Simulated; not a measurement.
**MoP: input and output of an SCF run**

We look at MoP: an experimental structure (space group P-6m2, primitive cell doubled), with 4 atoms per cell. Source: COD entry 1539074, which need not be the ambient phase.

These are results of a development build ahead of 0.2.0, DFT, PBE+U, PAW, plane waves, scalar-relativistic, not measurements.

The input:

```yaml
crystal:
  lattice:
    - [6.44600011, 0.0, 0.0]
    - [-1.61150003, 2.79119992, 0.0]
    - [0.0, 0.0, 3.191]
  atoms:
    - { symbol: Mo, position: [0.0, 0.0, 0.0], spin: 2.0 }
    - { symbol: Mo, position: [0.5, 0.0, 0.0], spin: -2.0 }
    - { symbol: P, position: [0.16666667, 0.66666667, 0.5] }
    - { symbol: P, position: [0.66666667, 0.66666667, 0.5] }
magnetization:
  spin_polarized: true
hamiltonian:
  xc: pbe
  pseudopotentials: { kind: paw }
  hubbard: { sites: [{ species: Mo, l: d, u_eff: 4.38 }] }
basis:
  ecutwfc: 420
kpoints:
  mp_grid: { grid: [4, 7, 7] }
scf:
  occupations: { method: fermi_dirac, width: 0.05 }
output:
  forces: true
  stress: true
```

Program output, abridged:

```
Warning: crystal.symmetry: narrowed to the stabiliser of the k-point mesh — unitary ops 4 → 2, anti-unitary 4 → 2; excluded 4 operations that carry a point of the 4×7×7 mesh (shift [0, 0, 0]) off the mesh (the run samples exactly the mesh kpoints.mp_grid names, as under crystal.symmetry.detect: false, and its converged state has the mesh's symmetry, not the crystal's; [...]
Mo: projections on atomic orbitals take those of the free atom [Ar 3d10] 4s2 4p6 4d5 5s1, of charge +0.00 (hamiltonian.pseudopotentials.projection_atoms); the dataset's partial waves leave at most 6.0e-6 of an orbital's norm unspanned inside its sphere
P: projections on atomic orbitals take those of the free atom [Ne] 3s2 3p3, of charge +0.00 (hamiltonian.pseudopotentials.projection_atoms); the dataset's partial waves leave at most 1.0e-7 of an orbital's norm unspanned inside its sphere
Pseudopotentials: kind: paw
Pseudopotential: Mo, paw, valence charge 14, recommended cutoff 420 eV (normal), Mo.paw
Pseudopotential: P, paw, valence charge 5, recommended cutoff 420 eV (normal), P.paw
Functional definition: PBE
Crystal: 4 atoms, lattice volume = 57.413 Å³
Basis set: ecut = 420 eV, 1107 PW (Γ), exchange–correlation on 90×48×48 points (8 copies of the dense FFT grid, shifted against one another)
Bands: 26, of which v1, the nominal top of the filled ones, is band 19 counted from 1 (18 counted from 0)
Symmetry: 2 space group operations
k-points: 60 of 196 (time reversal used)
Non-local potential: Mo, projectors of the file, l = 0: 3, l = 1: 2, l = 2: 2, l = 3: 1
Non-local potential: P, projectors of the file, l = 0: 2, l = 1: 2, l = 2: 2
Initial density: superposition of atomic densities (chi_scale 0.1, normalization cell)
Starting moments: Σ|m| = 4 μB on 2 of 4 sites
Initial wavefunctions: pseudopotential atomic-orbital guess
Functional: x = pbe(κ = 0.804, μ = 0.2195149727645171), c = pbe(β = 0.06672455060314922)
the translation (0.5, 0, 0) carries every atom to within crystal.symmetry.tolerance of an atom of its element with the starting moment reversed, but both spin channels are solved: the dense FFT box has an odd point count along it
SCF iter   1: F=—  HF=-11416.291224 eV  |F-HF|=—  |Δ(HF+E_count)|=         —  Δρ=6.48e-2 (↑6.48e-2 ↓6.48e-2)  dr2=7.29e0  dr2_m=1.08e0  M=0.000 μB ∫|m|=2.861 μB  β_m=0.30  ethr=3.10e-3  ⟨swp⟩=5.8  Hψ=15149  notcnv=0
preconditioner: auto → Kerker (q_TF=auto, 2.547 Å⁻¹)  [metal: Δε(μ)=0.056 eV  Ē_g=8.614 eV  σ=0.050 eV  W_gap=0.27  n_scr=16 (ndim 8)  ℏωp=23.0 eV  f_vac=0.000  D(μ)=1.70/eV (n_scr^D=16)]
spin=Collinear: Kerker preconditioning applied to the charge; magnetization (m = ρ↑ − ρ↓) channel mixes plain (no charge-response kernel on spin).
SCF iter   2: F=—  HF=-11415.286366 eV  |F-HF|=—  |Δ(HF+E_count)|=    1.00e0  Δρ=4.31e-2 (↑4.31e-2 ↓4.31e-2)  dr2=2.44e0  dr2_m=5.59e-1  M=0.000 μB ∫|m|=2.801 μB  β_m=0.30  ethr=3.10e-3  ⟨swp⟩=2.9  Hψ=6387  notcnv=0  defer=130
SCF iter   3: F=—  HF=-11414.914160 eV  |F-HF|=—  |Δ(HF+E_count)|=   3.72e-1  Δρ=2.45e-2 (↑2.45e-2 ↓2.45e-2)  dr2=1.05e-1  dr2_m=2.74e-1  M=0.000 μB ∫|m|=2.766 μB  β_m=0.30  ethr=3.10e-3  ⟨swp⟩=2.6  Hψ=5520  notcnv=0  defer=132
SCF iter   4: F=—  HF=-11415.087126 eV  |F-HF|=—  |Δ(HF+E_count)|=   1.73e-1  Δρ=1.91e-2 (↑1.91e-2 ↓1.91e-2)  dr2=4.96e-2  dr2_m=1.81e-1  M=0.000 μB ∫|m|=2.623 μB  β_m=0.30  ethr=2.76e-4  ⟨swp⟩=2.1  Hψ=6710  notcnv=0  defer=150
SCF iter   5: F=—  HF=-11415.179535 eV  |F-HF|=—  |Δ(HF+E_count)|=   9.24e-2  Δρ=1.45e-2 (↑1.45e-2 ↓1.45e-2)  dr2=2.17e-3  dr2_m=1.10e-1  M=0.000 μB ∫|m|=2.524 μB  β_m=0.30  ethr=1.30e-4  ⟨swp⟩=2.1  Hψ=4758  notcnv=0  defer=150
SCF iter   6: F=—  HF=-11415.250707 eV  |F-HF|=—  |Δ(HF+E_count)|=   7.12e-2  Δρ=1.18e-2 (↑1.18e-2 ↓1.18e-2)  dr2=7.46e-4  dr2_m=7.36e-2  M=0.000 μB ∫|m|=2.421 μB  β_m=0.30  ethr=5.72e-6  ⟨swp⟩=2.0  Hψ=5566  notcnv=0  defer=148
SCF iter   7: F=—  HF=-11415.299770 eV  |F-HF|=—  |Δ(HF+E_count)|=   4.91e-2  Δρ=9.79e-3 (↑9.79e-3 ↓9.79e-3)  dr2=2.28e-4  dr2_m=5.03e-2  M=-0.000 μB ∫|m|=2.327 μB  β_m=0.30  ethr=1.96e-6  ⟨swp⟩=2.0  Hψ=5360  notcnv=0  defer=148
SCF iter   8: F=—  HF=-11415.335394 eV  |F-HF|=—  |Δ(HF+E_count)|=   3.56e-2  Δρ=8.26e-3 (↑8.26e-3 ↓8.26e-3)  dr2=2.12e-3  dr2_m=3.55e-2  M=0.000 μB ∫|m|=2.240 μB  β_m=0.30  ethr=6.01e-7  ⟨swp⟩=3.0  Hψ=5978  notcnv=0  defer=148
[... 4 iterations left out ...]
SCF iter  13: F=—  HF=-11415.452972 eV  |F-HF|=—  |Δ(HF+E_count)|=   1.89e-2  Δρ=8.46e-4 (↑8.46e-4 ↓8.45e-4)  dr2=5.74e-5  dr2_m=3.55e-4  M=0.000 μB ∫|m|=1.442 μB  β_m=0.91  ethr=6.01e-7  ⟨swp⟩=3.3  Hψ=7640  notcnv=0  defer=151
SCF iter  14: F=—  HF=-11415.455625 eV  |F-HF|=—  |Δ(HF+E_count)|=   2.65e-3  Δρ=5.12e-4 (↑5.11e-4 ↓5.12e-4)  dr2=2.75e-5  dr2_m=1.25e-4  M=-0.000 μB ∫|m|=1.325 μB  β_m=0.96  ethr=1.51e-7  ⟨swp⟩=3.1  Hψ=6803  notcnv=0  defer=158
SCF iter  15: F=—  HF=-11415.457410 eV  |F-HF|=—  |Δ(HF+E_count)|=   1.78e-3  Δρ=2.16e-4 (↑2.16e-4 ↓2.16e-4)  dr2=1.49e-5  dr2_m=2.07e-5  M=0.000 μB ∫|m|=1.203 μB  β_m=0.98  ethr=7.24e-8  ⟨swp⟩=3.3  Hψ=6764  notcnv=0  defer=158
SCF iter  16: F=—  HF=-11415.457797 eV  |F-HF|=—  |Δ(HF+E_count)|=   3.87e-4  Δρ=1.18e-4 (↑1.18e-4 ↓1.18e-4)  dr2=1.07e-5  dr2_m=3.84e-6  M=-0.000 μB ∫|m|=1.143 μB  β_m=0.99  ethr=3.93e-8  ⟨swp⟩=3.1  Hψ=6447  notcnv=0  defer=158
SCF iter  17: F=—  HF=-11415.457856 eV  |F-HF|=—  |Δ(HF+E_count)|=   5.92e-5  Δρ=5.62e-5 (↑5.62e-5 ↓5.56e-5)  dr2=1.88e-6  dr2_m=1.06e-6  M=0.000 μB ∫|m|=1.132 μB  β_m=0.99  ethr=2.82e-8  ⟨swp⟩=2.1  Hψ=5368  notcnv=0  defer=158
SCF iter  18: F=—  HF=-11415.457869 eV  |F-HF|=—  |Δ(HF+E_count)|=   1.35e-5  Δρ=2.51e-5 (↑2.49e-5 ↓2.51e-5)  dr2=2.52e-7  dr2_m=2.41e-7  M=-0.000 μB ∫|m|=1.123 μB  β_m=1.00  ethr=4.95e-9  ⟨swp⟩=2.6  Hψ=5481  notcnv=0  defer=158
SCF iter  19: F=—  HF=-11415.457873 eV  |F-HF|=—  |Δ(HF+E_count)|=   3.21e-6  Δρ=1.12e-5 (↑1.12e-5 ↓1.04e-5)  dr2=1.89e-7  dr2_m=2.97e-8  M=0.000 μB ∫|m|=1.119 μB  β_m=1.00  ethr=2.63e-10  ⟨swp⟩=5.0  Hψ=11106  notcnv=0
iter 20 did not close the SCF: its close was put off for a magnetic moment that had not settled (scf_convergence_deferred on its scf_iter line)
SCF iter  20: F=-11415.457873 eV  HF=-11415.457873 eV  |F-HF|=3.76e-8  |Δ(HF+E_count)|=   3.65e-7  Δρ=5.36e-6 (↑5.13e-6 ↓5.36e-6)  dr2=7.69e-8  dr2_m=5.01e-9  M=-0.000 μB ∫|m|=1.118 μB  β_m=1.00  ethr=2.63e-10  ⟨swp⟩=2.6  Hψ=11266  notcnv=0
iter 21 did not close the SCF: its close was put off for a magnetic moment that had not settled (scf_convergence_deferred on its scf_iter line)
SCF iter  21: F=-11415.457873 eV  HF=-11415.457873 eV  |F-HF|=6.37e-10  |Δ(HF+E_count)|=   3.70e-8  Δρ=2.41e-6 (↑2.36e-6 ↓2.41e-6)  dr2=9.18e-9  dr2_m=1.50e-9  M=0.000 μB ∫|m|=1.118 μB  β_m=1.00  ethr=2.02e-10  ⟨swp⟩=2.0  Hψ=10074  notcnv=0
SCF iter  22: F=-11415.457873 eV  HF=-11415.457873 eV  |F-HF|=1.32e-9  |Δ(HF+E_count)|=   1.23e-8  Δρ=9.21e-7 (↑9.21e-7 ↓8.92e-7)  dr2=1.73e-10  dr2_m=3.74e-10  M=0.000 μB ∫|m|=1.119 μB  ethr=2.42e-11  ⟨swp⟩=1.6  Hψ=9144  notcnv=0
SCF 1 converged in 22 iterations: F = -11415.457873 eV  dr2 = 1.73e-10
  greatest PAW one-centre occupation: 0.998 electrons in one spin orbital (limit 2), on the Mo atom at site 0 (counted from 0), in its partial waves of l = 0
the last iteration of the SCF fills more bands at one k-point than at another: 18 at σ=↑ k=13 and 20 at σ=↑ k=1; 18 at σ=↓ k=13 and 20 at σ=↓ k=1 (a band counts as filled where it holds over half of its capacity, the bands of one level by their mean; [...]
SCF converged after 22 iterations
Magnetization: 0.0000 μB (19.0000 up, 19.0000 down)
Absolute magnetization: 1.1191 μB (∫|ρ↑−ρ↓|, with the PAW one-centre terms)
Spin contamination: 0.2430 ħ² per cell (⟨S²⟩ above its minimum at these occupations)
Per-site moments (μB) at R_I (Å): [(0.3843, 1.0111), (-0.3843, 1.0111), (-0.0255, 1.0111), (0.0255, 1.0111)]
Free energy (F): -11415.457873 eV
Harris-Foulkes:  -11415.457873 eV  (|F-HF|=1.32e-9)
Internal energy: -11415.450546 eV  (E = F + TS)
E sigma→0 (E₀):  -11415.454210 eV
Entropy (-TS):   -0.007327 eV (-1.832 meV/atom)
Fermi energy:    17.195544 eV
--- Per-component energies (eV) ---
  E_band       = -125.151052
  E_kinetic    = 1036.262912
  E_local      = -2055.750467  (includes V_loc(G=0)·N_el)
  E_nonlocal   = 353.324136
  E_hartree    = 717.665555
  E_xc         = -495.229965
  E_vxc        = -586.737969  (∫ρ·V_xc dr)
  E_hubbard    = 10.391053  (on-site DFT+U / exact-exchange correction)
  E_vhub       = -3.566280  (the Hubbard potential's part of the band-sum identity)
  E_paw        = -7542.114370  (= ΣΔE_a)
  E_vpaw       = -304.015019  (= ΣTr[D̂ρ^β])
  E_aug_tail   = 0.000105  (compensation charges beyond the density's cutoff)
  E_ewald      = -3439.999507
  E_smearing   = -0.007327  (= −TS)
  E_closure    = 0.000000  (closes the sum)
  Σ components = -11415.457873   (vs F -11415.457873, Δ=0.00e0)
--- Forces (eV/Å), atoms counted from 1 ---
  atom   1  Mo     0.00717079    -0.00251809     0.00000000
  atom   2  Mo     0.00717059    -0.00251822     0.00000000
  atom   3  P     -0.00716469     0.00252221     0.00000000
  atom   4  P     -0.00716489     0.00252210     0.00000000
  max |Σ_I F_I| component: 1.18e-5 eV/Å
--- Stress (GPa, compression-positive) ---
        3.278923       1.259300      -0.000000
        1.259300       1.569243       0.000000
       -0.000000       0.000000       4.364059
  P = ⅓ Tr σ = 3.0707 GPa (30.707 kbar)
```

Among 15 converged runs of this cell from various starts and settings, this end is the lowest found.

A small moment in a metal is sensitive to the mesh and the smearing. A static U favours moments and orbital order; the result depends on U and need not be the measured state. The mesh is too coarse to rank close states of a metal with certainty: differences of some tens of meV/atom may change, at times in sign. The mesh has less symmetry than the lattice, which lowers the symmetry of the run.

The run took 27 s on 2 threads of Arm Neoverse V1, with other jobs on the host, peak memory 0.51 GiB.
